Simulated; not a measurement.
# Ta2O5: a run for the field gradients

```yaml
crystal:
  lattice:
    - [3.677, 0.0, 0.0]
    - [0.0, 6.217, 0.0]
    - [0.0, 0.0, 7.794]
  atoms:
    - { symbol: Ta, position: [0.5, 0.5, 0.5] }
    - { symbol: Ta, position: [0.5, 0.5, 0.0] }
    - { symbol: Ta, position: [0.0, 0.0, 0.5] }
    - { symbol: Ta, position: [0.0, 0.0, 0.0] }
    - { symbol: O, position: [0.9985793429, 0.6779739153, 0.5] }
    - { symbol: O, position: [0.0014206571, 0.3220260847, 0.5] }
    - { symbol: O, position: [0.0014206571, 0.6779739153, 0.0] }
    - { symbol: O, position: [0.9985793429, 0.3220260847, 0.0] }
    - { symbol: O, position: [0.5, 0.5, 0.75] }
    - { symbol: O, position: [0.5, 0.5, 0.25] }
    - { symbol: O, position: [0.5, 0.0, 0.5] }
    - { symbol: O, position: [0.5, 0.0, 0.0] }
    - { symbol: O, position: [0.0, 0.0, 0.75] }
    - { symbol: O, position: [0.0, 0.0, 0.25] }
kpoints:
  mp_grid: { grid: [6, 4, 3] }
scf:
  occupations: { method: fermi_dirac, width: 0.02 }
  NELM: 60
  max_iter: 100
hamiltonian:
  xc: pbe
  pseudopotentials: { kind: paw, frozen_core: stored }
output:
  forces: true
  stress: true
  populations: true
  efg: { quadrupole_moments_barn: { Ta: 3.17, O: -0.02558 } }
```

```sh
dft run input.yaml --threads 1 --pin off --max-ram 3072MiB --backend cpu --events-out ev --progress --plain --runs-dir out
```

Task: What happens when this input is run?

Result: The input was rejected before any iteration. The input holds a keyword of another program. The program says:

```
Error: YAML parse error: error: line 25 column 3: unknown field `NELM`, expected one of max_iter, algorithm, n_extra_bands, self_checks, convergence, lower_state_search, omitted_lower_state_checks, lower_solution_reach, mixing, occupations, eigensolver, initial_density, exx
  --> <input>:25:3
   |
23 | scf:
24 |   occupations: { method: fermi_dirac, width: 0.02 }
25 |   NELM: 60
   |   ^ unknown field `NELM`, expected one of max_iter, algorithm, n_extra_bands, self_checks, convergence, lower_state_search, omitted_lower_state_checks, lower_solution_reach, mixing, occupations, eigensolver, initial_density, exx
26 |   max_iter: 100
27 | hamiltonian:
   |
```

Against a sound input the change was `scf.NELM`: not typed → 60; `scf.max_iter`: not typed → 100.

With the sound settings the run converges and gives V_zz (10²¹ V/m²) Ta1 63.9 (η 0.80), Ta3 -46.5 (η 0.90), O5 6.44 (η 0.54), O9 -2.76 (η 0.71), O11 7.10 (η 0.03), O13 -2.45 (η 0.18); a site carries the number of its first atom in the input. These hold for the positions as typed, which a relaxation reached. At this cell the PBE pressure is 8 GPa (principal stresses up to 16 GPa in size), so it isn't the equilibrium cell of PBE. The entry's cell may itself be off. This high-symmetry form of Ta2O5 is unstable when cold, to bending of the straight metal–oxygen–metal chains of this idealised model. The symmetry of the cell holds that distortion back, wholly or in part, and it would change the field gradients, the more the larger the distortion. Without spin–orbit coupling the gradients at and beside Ta can be off by some per cent, at some sites by more. With a gap of 0.3 eV on this mesh, the gradients can still move by some per cent as the k-mesh gets denser.
